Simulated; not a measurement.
# MnS (F-43m) in the unnamed code: convergence with smearing width

Aim: find how far smearing width must go before the results for MnS settle, at r2SCAN+U. This setting moves, with any that are tied to it; all else stays.

Everything below comes from runs of the unnamed code. Logs are shortened: lines on timing, memory, paths and dates and some standing lists are left out, and cuts for length are marked.

## 1. Starting point

Symmetry: F-43m, No. 216, cubic system. The conventional cell has a = 4.947 Å, b = 4.947 Å, c = 4.947 Å, α = 90.00°, β = 90.00°, γ = 90.00°. Mn (site symmetry -43m) has 4 S at 2.14 Å as nearest neighbours. S (site symmetry -43m) has 4 Mn at 2.14 Å as nearest neighbours.

The cell is a database's computed one.

## 2. With smearing width 0.3 eV

input.yaml

```yaml
crystal:
  lattice:
    - [0.0, 2.4734634191, 2.4734634191]
    - [2.4734634191, 0.0, 2.4734634191]
    - [2.4734634191, 2.4734634191, 0.0]
  atoms:
    - { symbol: Mn, position: [0.0, 0.0, 0.0], spin: 4.0 }
    - { symbol: S, position: [0.75, 0.75, 0.75] }
hamiltonian:
  xc: r2scan
  pseudopotentials: { kind: paw, source: jth }
  hubbard: { sites: [{ species: Mn, l: d, u_eff: 3.0 }] }
magnetization:
  spin_polarized: true
kpoints:
  mp_grid: { grid: [8, 8, 8] }
scf:
  occupations: { method: cold, width: 0.3 }
output:
  forces: true
  stress: true
  eigenvalues: true
```

Potentials or basis: JTH PAW.

Launch:

```
$ dft run input.yaml --threads 2 --pin off --max-ram 5632MiB --backend cpu --events-out ev --progress --plain --runs-dir out
```

It took 47 s on 2 threads of Intel Xeon at 2.50GHz (Skylake/Cascade Lake), shared host; peak memory 0.9 GiB.

Results:

```
Free energy            : -4808.5911 eV
Pressure               : 58.8 GPa
Band gap on the k mesh : none (metal or under the smearing width)
Net moment             : 4.67 μB per cell
Absolute moment        : 4.67 μB per cell
Site moments           : Mn +3.83; S +0.09 μB
```

## 3. With smearing width 0.2 eV

Changes to input.yaml since step 2:

```diff
@@ -17,3 +17,3 @@
 scf:
-  occupations: { method: cold, width: 0.3 }
+  occupations: { method: cold, width: 0.2 }
 output:
```

Potentials or basis: JTH PAW.

Launch:

```
$ dft run input.yaml --threads 2 --pin off --max-ram 5632MiB --backend cpu --events-out ev --progress --plain --runs-dir out
```

Run time: 46 s. Hardware: 2 threads of Intel Xeon at 2.50GHz (Skylake/Cascade Lake), shared host; peak memory 0.9 GiB.

What came out:

| Item | Value |
| --- | --- |
| Free energy | -4808.5893 eV |
| Pressure | 58.3 GPa |
| Band gap on the k mesh | none (metal or under the smearing width) |
| Net moment | 4.65 μB per cell |
| Absolute moment | 4.65 μB per cell |
| Site moments | Mn +3.82; S +0.09 μB |

## 4. With smearing width 0.15 eV

Changes to input.yaml since step 3:

```diff
@@ -17,3 +17,3 @@
 scf:
-  occupations: { method: cold, width: 0.2 }
+  occupations: { method: cold, width: 0.15 }
 output:
```

Launch:

```
$ dft run input.yaml --threads 2 --pin off --max-ram 5632MiB --backend cpu --events-out ev --progress --plain --runs-dir out
```

Wall time 46 s (2 threads of Intel Xeon at 2.50GHz (Skylake/Cascade Lake), shared host); peak memory 0.9 GiB.

What came out:

| Item | Value |
| --- | --- |
| Free energy | -4808.5878 eV |
| Pressure | 58.1 GPa |
| Band gap on the k mesh | none (metal or under the smearing width) |
| Net moment | 4.64 μB per cell |
| Absolute moment | 4.64 μB per cell |
| Site moments | Mn +3.82; S +0.08 μB |

## 5. With smearing width 0.1 eV

Changes to input.yaml since step 4:

```diff
@@ -17,3 +17,3 @@
 scf:
-  occupations: { method: cold, width: 0.15 }
+  occupations: { method: cold, width: 0.1 }
 output:
```

Launch:

```
$ dft run input.yaml --threads 2 --pin off --max-ram 5632MiB --backend cpu --events-out ev --progress --plain --runs-dir out
```

Wall time 55 s (2 threads of Intel Xeon at 2.50GHz (Skylake/Cascade Lake), shared host); peak memory 0.9 GiB.

What came out:

| Property | Result |
| --- | --- |
| Free energy | -4808.5865 eV |
| Pressure | 57.8 GPa |
| Band gap on the k mesh | none (metal or under the smearing width) |
| Net moment | 4.62 μB per cell |
| Absolute moment | 4.62 μB per cell |
| Site moments | Mn +3.81; S +0.08 μB |

## 6. With smearing width 0.05 eV

Changes to input.yaml since step 5:

```diff
@@ -17,3 +17,3 @@
 scf:
-  occupations: { method: cold, width: 0.1 }
+  occupations: { method: cold, width: 0.05 }
 output:
```

Potentials or basis: JTH PAW.

Launch:

```
$ dft run input.yaml --threads 2 --pin off --max-ram 5632MiB --backend cpu --events-out ev --progress --plain --runs-dir out
```

It took 54 s on 2 threads of Intel Xeon at 2.50GHz (Skylake/Cascade Lake), shared host; peak memory 0.89 GiB.

The run converged. Its results:

```
Free energy            : -4808.5858 eV
Pressure               : 56.4 GPa
Band gap on the k mesh : none (metal or under the smearing width)
Net moment             : 4.57 μB per cell
Absolute moment        : 4.57 μB per cell
Site moments           : Mn +3.78; S +0.07 μB
```

## 7. With smearing width 0.025 eV

Changes to input.yaml since step 6:

```diff
@@ -17,3 +17,3 @@
 scf:
-  occupations: { method: cold, width: 0.05 }
+  occupations: { method: cold, width: 0.025 }
 output:
```

Launch:

```
$ dft run input.yaml --threads 2 --pin off --max-ram 5632MiB --backend cpu --events-out ev --progress --plain --runs-dir out
```

Run time: 47 s. Hardware: 2 threads of Intel Xeon at 2.50GHz (Skylake/Cascade Lake), shared host; peak memory 0.89 GiB.

Results (log left out):

```
Free energy            : -4808.5861 eV
Pressure               : 56.3 GPa
Band gap on the k mesh : none (metal or under the smearing width)
Net moment             : 4.56 μB per cell
Absolute moment        : 4.56 μB per cell
Site moments           : Mn +3.78; S +0.07 μB
```

## 8. With smearing width 0.01 eV

Changes to input.yaml since step 7:

```diff
@@ -17,3 +17,3 @@
 scf:
-  occupations: { method: cold, width: 0.025 }
+  occupations: { method: cold, width: 0.01 }
 output:
```

Launch:

```
$ dft run input.yaml --threads 2 --pin off --max-ram 5632MiB --backend cpu --events-out ev --progress --plain --runs-dir out
```

It took 46 s on 2 threads of Intel Xeon at 2.50GHz (Skylake/Cascade Lake), shared host; peak memory 0.89 GiB.

The run converged. Its results:

| Property | Result |
| --- | --- |
| Free energy | -4808.5860 eV |
| Pressure | 56.4 GPa |
| Band gap on the k mesh | none (metal or under the smearing width) |
| Net moment | 4.57 μB per cell |
| Absolute moment | 4.57 μB per cell |
| Site moments | Mn +3.78; S +0.07 μB |

## 9. With smearing width 0.005 eV

Changes to input.yaml since step 8:

```diff
@@ -17,3 +17,3 @@
 scf:
-  occupations: { method: cold, width: 0.01 }
+  occupations: { method: cold, width: 0.005 }
 output:
```

Potentials or basis: JTH PAW.

Launch:

```
$ dft run input.yaml --threads 2 --pin off --max-ram 5632MiB --backend cpu --events-out ev --progress --plain --runs-dir out
```

The log of the run:

```text
Warning: the checks of this Mn dataset prove no rule for summing its radial tables, as where they were carried onto another mesh than they were made on, and Gregory's rule is taken, under which a leading mesh point left out moves its sums only by what lay on the interval it spanned. That does not make them correct, and they differ from Quantum ESPRESSO's on this file; a re-export a fraction of a mesh step off can move them. hamiltonian.pseudopotentials.radial_quadrature: simpson_from_first_knot sums it by `pw.x`'s rule; on a PAW file no value gives `pw.x`'s numbers. What more to know: hamiltonian.pseudopotentials.radial_quadrature, in the input reference
Warning: the checks of this S dataset prove no rule for summing its radial tables, as where they were carried onto another mesh than they were made on, and Gregory's rule is taken, under which a leading mesh point left out moves its sums only by what lay on the interval it spanned. That does not make them correct, and they differ from Quantum ESPRESSO's on this file; a re-export a fraction of a mesh step off can move them. hamiltonian.pseudopotentials.radial_quadrature: simpson_from_first_knot sums it by `pw.x`'s rule; on a PAW file no value gives `pw.x`'s numbers. What more to know: hamiltonian.pseudopotentials.radial_quadrature, in the input reference
Warning: RAYON_NUM_THREADS=2 ignored (pool sized by the plan → 2); use --threads N
Mn: projections on atomic orbitals take those of the free atom [Ne] 3s2 3p6 3d5 4s2, of charge +0.00 (hamiltonian.pseudopotentials.projection_atoms); the dataset's partial waves leave at most 8.5e-5 of an orbital's norm unspanned inside its sphere
S: projections on atomic orbitals take those of the free atom [Ne] 3s2 3p4, of charge +0.00 (hamiltonian.pseudopotentials.projection_atoms); the dataset's partial waves leave at most 4.1e-9 of an orbital's norm unspanned inside its sphere
Engine: dft, x86_64-unknown-linux-gnu
Pseudopotentials: kind: paw
Pseudopotential: Mn, paw, valence charge 15, recommended cutoff 1290 eV (normal), Mn.paw
Pseudopotential: S, paw, valence charge 6, recommended cutoff 780 eV (normal), S.paw
Functional definition: r2SCAN
  parameter k0 = 0.174
  parameter k1 = 0.065
  parameter a1 = 4.9479
  exchange = r2scan_x(k0 = k0, k1 = k1, a1 = a1)
  correlation = r2scan_c
Crystal: 2 atoms, lattice volume = 30.265 Å³
Basis set: ecut = 1290 eV, 3143 PW (Γ), exchange–correlation on 180×180×180 points (64 copies of the dense FFT grid, shifted against one another)
Bands: 17, of which v1, the nominal top of the filled ones, is band 11 counted from 1 (10 counted from 0)
Symmetry: 24 space group operations
Space group: F-43m (ITA 216), of the structure as read, at distance tolerance 3.1e-5 Å
Magnetic group: BNS 216.74 (UNI 1576), of the structure as read, at distance tolerance 3.1e-5 Å
k-points: 29 of 512 (time reversal used)
Non-local potential: Mn, projectors of the file, l = 0: 2, l = 1: 2, l = 2: 2
Non-local potential: S, projectors of the file, l = 0: 2, l = 1: 2
PAW form: soft (Blöchl's): semilocal exchange-correlation on the pseudo side does not see the compensation charge
PAW frozen core: Mn, regenerated for the run's functional (the file was generated under x = pbe(κ = 0.804, μ = 0.2195149727645171), c = pbe(β = 0.06672455060314922))
PAW frozen core: S, regenerated for the run's functional (the file was generated under x = pbe(κ = 0.804, μ = 0.2195149727645171), c = pbe(β = 0.06672455060314922))
PAW one-centre angular grid: Mn, 590 points (default); XC on 160 Gauss nodes
PAW one-centre angular grid: S, 302 points (default); XC on 160 Gauss nodes
Initial density: superposition of atomic densities (chi_scale 0.1, normalization cell, long waves kept (reshape's long-wave potential 0.00 eV rms))
Starting moments: Σ|m| = 4 μB on 1 of 2 sites
Initial wavefunctions: pseudopotential atomic-orbital guess
Functional: x = r2scan, c = r2scan; τ floored in thin density (d = 2e-4 eV/Å³)
iter 1 solved again at ethr=2.51e-3 eV; its pass at ethr=3.10e-3 eV (dr2=5.28e-1 eV) is discarded
[... 9 lines left out ...]
SCF iter   9: F=—  HF=-4808.579976 eV  |F-HF|=—  |Δ(HF+E_count)|=   5.07e-3  Δρ=4.22e-4 (↑4.22e-4 ↓2.29e-4)  dr2=2.05e-5  dr2_τ=7.27e-7  dr2_m=2.39e-5  M=4.559 μB ∫|m|=4.559 μB  β_m=1.00  ethr=3.14e-8  ⟨swp⟩=3.6  Hψ=2289  notcnv=0  defer=36
Mixer restart at iter 9: flushing history
spin-set hold released at iteration 9 (site moments contracting): the magnetisation degrees of freedom join the quasi-Newton model from the next iteration; the mixer history was flushed
SCF iter  10: F=—  HF=-4808.582577 eV  |F-HF|=—  |Δ(HF+E_count)|=   2.60e-3  Δρ=2.41e-4 (↑2.41e-4 ↓1.73e-4)  dr2=1.06e-5  dr2_τ=4.80e-7  dr2_m=8.29e-6  M=4.559 μB ∫|m|=4.559 μB  β_m=1.00  ethr=3.14e-8  ⟨swp⟩=2.4  Hψ=1940  notcnv=0  defer=36  κ⁻¹=1.0e0(r=1)
SCF iter  11: F=—  HF=-4808.585866 eV  |F-HF|=—  |Δ(HF+E_count)|=         —  Δρ=3.25e-4 (↑3.25e-4 ↓2.50e-4)  dr2=9.16e-6  dr2_τ=6.88e-7  dr2_m=2.09e-5  M=4.566 μB ∫|m|=4.567 μB  β_m=1.20  ethr=3.14e-8  ⟨swp⟩=4.3  Hψ=2886  notcnv=0  defer=36
Mixer restart at iter 11: flushing history
iteration 11: the input's own smearing fills from here on; a Gaussian of 0.005 eV has filled iterations ahead of it
SCF iter  12: F=—  HF=-4808.585885 eV  |F-HF|=—  |Δ(HF+E_count)|=   1.94e-5  S|Δr|=    0.00e0  Δρ=8.55e-5 (↑6.01e-5 ↓8.55e-5)  dr2=3.35e-6  dr2_τ=1.35e-7  dr2_m=5.93e-7  M=4.566 μB ∫|m|=4.567 μB  β_m=1.20  ethr=3.14e-8  ⟨swp⟩=2.2  Hψ=1612  notcnv=0  defer=36  κ⁻¹=1.0e0(r=1)
SCF iter  13: F=—  HF=-4808.585957 eV  |F-HF|=—  |Δ(HF+E_count)|=   7.20e-5  S|Δr|=    0.00e0  Δρ=6.39e-5 (↑6.39e-5 ↓4.62e-5)  dr2=1.31e-6  dr2_τ=4.68e-8  dr2_m=4.11e-7  M=4.566 μB ∫|m|=4.567 μB  β_m=1.20  ethr=1.59e-8  ⟨swp⟩=2.1  Hψ=1599  notcnv=0  defer=36  κ⁻¹=5.6e-2(r=2)
SCF iter  14: F=—  HF=-4808.586013 eV  |F-HF|=—  |Δ(HF+E_count)|=   5.56e-5  S|Δr|=    0.00e0  Δρ=1.63e-5 (↑1.63e-5 ↓1.59e-5)  dr2=1.14e-7  dr2_τ=4.70e-9  dr2_m=3.18e-8  M=4.566 μB ∫|m|=4.567 μB  β_m=1.20  ethr=6.22e-9  ⟨swp⟩=2.0  Hψ=1785  notcnv=0  defer=36  κ⁻¹=5.9e-3(r=3)
SCF iter  15: F=—  HF=-4808.586018 eV  |F-HF|=—  |Δ(HF+E_count)|=   4.86e-6  S|Δr|=    0.00e0  Δρ=7.00e-6 (↑7.00e-6 ↓6.72e-6)  dr2=3.48e-8  dr2_τ=7.19e-10  dr2_m=3.66e-9  M=4.566 μB ∫|m|=4.567 μB  β_m=1.20  ethr=4.76e-10  ⟨swp⟩=8.6  Hψ=5303  notcnv=0  κ⁻¹=1.9e-3(r=4)
SCF iter  16: F=-4808.586018 eV  HF=-4808.586018 eV  |F-HF|=1.52e-8  |Δ(HF+E_count)|=   6.33e-7  S|Δr|=    0.00e0  Δρ=2.56e-6 (↑2.56e-6 ↓1.93e-6)  dr2=1.68e-9  dr2_τ=7.38e-11  dr2_m=5.49e-10  M=4.566 μB ∫|m|=4.567 μB  ethr=1.66e-10  ⟨swp⟩=6.0  Hψ=4338  notcnv=0
SCF 1 converged in 16 iterations: F = -4808.586018 eV  dr2 = 1.68e-9
this state was not tested for a lower state beside it, because cold or Methfessel-Paxton smearing, or corrected tetrahedra, fill the levels in a way that the test cannot read (fill_not_monotonic; see scf.lower_state_search)
SCF converged after 16 iterations
Magnetization: 4.5664 μB (12.7832 up, 8.2168 down)
Absolute magnetization: 4.5666 μB (∫|ρ↑−ρ↓|, with the PAW one-centre terms)
Spin contamination: 0.0667 ħ² per cell (⟨S²⟩ above its minimum at these occupations)
Per-site moments (μB) at R_I (Å): [(3.782551671008087, 0.8836088894622478), (0.0715212708955191, 0.8836088894622478)]
Free energy (F): -4808.586018 eV
Harris-Foulkes:  -4808.586018 eV  (|F-HF|=1.52e-8)
Internal energy: -4808.585999 eV  (E = F + TS)
E sigma→0 (E₀):  -4808.586012 eV
Entropy (-TS):   -0.000019 eV (-0.009 meV/atom)
Fermi energy:    13.327410 eV
--- Per-component energies (eV) ---
  E_band       = -276.304275
  E_kinetic    = 477.229041
  E_local      = -2132.141287  (includes V_loc(G=0)·N_el)
  E_nonlocal   = -103.317630
  E_hartree    = 847.890674
  E_xc         = -197.301097
  E_vxc        = -262.977137  (∫ρ·V_xc dr)
  E_hubbard    = 0.985879  (on-site DFT+U / exact-exchange correction)
  E_vhub       = -6.230710  (the Hubbard potential's part of the band-sum identity)
  E_paw        = -1749.837777  (= ΣΔE_a)
  E_vpaw       = 38.287164  (= ΣTr[D̂ρ^β])
  E_aug_tail   = -0.000033  (compensation charges beyond the density's cutoff)
  E_vtau       = 17.065166  (kinetic-family band-sum trace: ∫τ·v_τ [+ j·A + Jᵃ·Aᵃ] dr)
  E_ewald      = -1951.705460
  E_core_change = -0.388310  (= ΣΔE_core)
  E_smearing   = -0.000019  (= −TS)
  E_closure    = 0.000000  (closes the sum)
  Σ components = -4808.586018   (vs F -4808.586018, Δ=0.00e0)
--- Forces (eV/Å), atoms counted from 1 ---
  atom   1  Mn    -0.00000000     0.00000000    -0.00000000
  atom   2  S      0.00000000     0.00000000    -0.00000000
  max |Σ_I F_I| component: 6.01e-17 eV/Å
--- Stress (GPa, compression-positive) ---
       56.368182       0.000000      -0.000000
        0.000000      56.368182       0.000000
       -0.000000       0.000000      56.368182
  P = ⅓ Tr σ = 56.3682 GPa (563.682 kbar)
--- Band table (eV; the first three rows and the last of 58) ---
  k-point 0 ↑: bands = ["-72.4183", "-39.9350", "-39.9350", "-39.9350", "-3.5980", "5.4971", "5.4971", "5.4971", "7.6288", "7.6288", "14.3952", "14.3952", "14.3952", "16.3337", "20.0129", "20.0129", "20.0129"]
  k-point 1 ↑: bands = ["-72.4180", "-39.9384", "-39.9355", "-39.9355", "-3.4327", "5.3859", "5.5695", "5.5695", "7.6121", "7.6121", "13.1891", "14.1167", "14.1167", "17.1128", "20.0645", "20.3702", "20.3702"]
  k-point 2 ↑: bands = ["-72.4175", "-39.9465", "-39.9368", "-39.9368", "-3.0069", "5.1847", "5.7192", "5.7192", "7.6374", "7.6374", "11.1643", "13.4771", "13.4771", "17.8223", "20.6598", "20.8105", "20.8105"]
  k-point 28 ↓: bands = ["-66.6258", "-34.2277", "-34.2186", "-34.2123", "-1.2733", "7.0569", "7.4304", "8.4494", "13.0517", "14.6138", "16.1808", "16.2441", "17.4497", "20.9863", "22.9975", "23.1278", "23.5320"]
Occupation matrices written to <dir>
```

Wall time 47 s (2 threads of Intel Xeon at 2.50GHz (Skylake/Cascade Lake), shared host); peak memory 0.89 GiB.

What came out:

- Free energy: -4808.5860 eV
- Pressure: 56.4 GPa
- Band gap on the k mesh: none (metal or under the smearing width)
- Net moment: 4.57 μB per cell
- Absolute moment: 4.57 μB per cell
- Site moments: Mn +3.78; S +0.07 μB

## 10. Summary

| smearing width | energy less the tightest run, at zero smearing (meV/atom) | pressure (GPa) | absolute moment (μB) | SCF cycles | CPU time (s) | peak memory (GiB) |
| --- | --- | --- | --- | --- | --- | --- |
| 0.3 eV | -1.86 | 58.80 | 4.67 | 18 | 87 | 0.9 |
| 0.2 eV | -0.78 | 58.29 | 4.65 | 17 | 85 | 0.9 |
| 0.15 eV | -0.18 | 58.14 | 4.64 | 17 | 84 | 0.9 |
| 0.1 eV | 0.18 | 57.75 | 4.62 | 20 | 100 | 0.9 |
| 0.05 eV | 0.07 | 56.37 | 4.57 | 19 | 100 | 0.89 |
| 0.025 eV | -0.04 | 56.32 | 4.56 | 16 | 86 | 0.89 |
| 0.01 eV | -0.01 | 56.37 | 4.57 | 16 | 85 | 0.89 |
| 0.005 eV | 0.00 | 56.37 | 4.57 | 16 | 89 | 0.89 |

Against the tightest run, the energy stays within 1 meV/atom from 0.2 eV on; the pressure stays within 0.1 GPa from 0.05 eV on; the absolute moment stays within 0.02 μB from 0.05 eV on. Narrower smearing needs a denser k mesh, so at a fixed mesh the narrowest width isn't the most accurate. The tightest run that finished is the yardstick and may itself not be fully converged.

Caveats: the magnetic or orbital state may not be the lowest; the pressure on the cell as given is tens of GPa; a cell with one magnetic atom can't hold antiferromagnetic order, which such compounds often take.
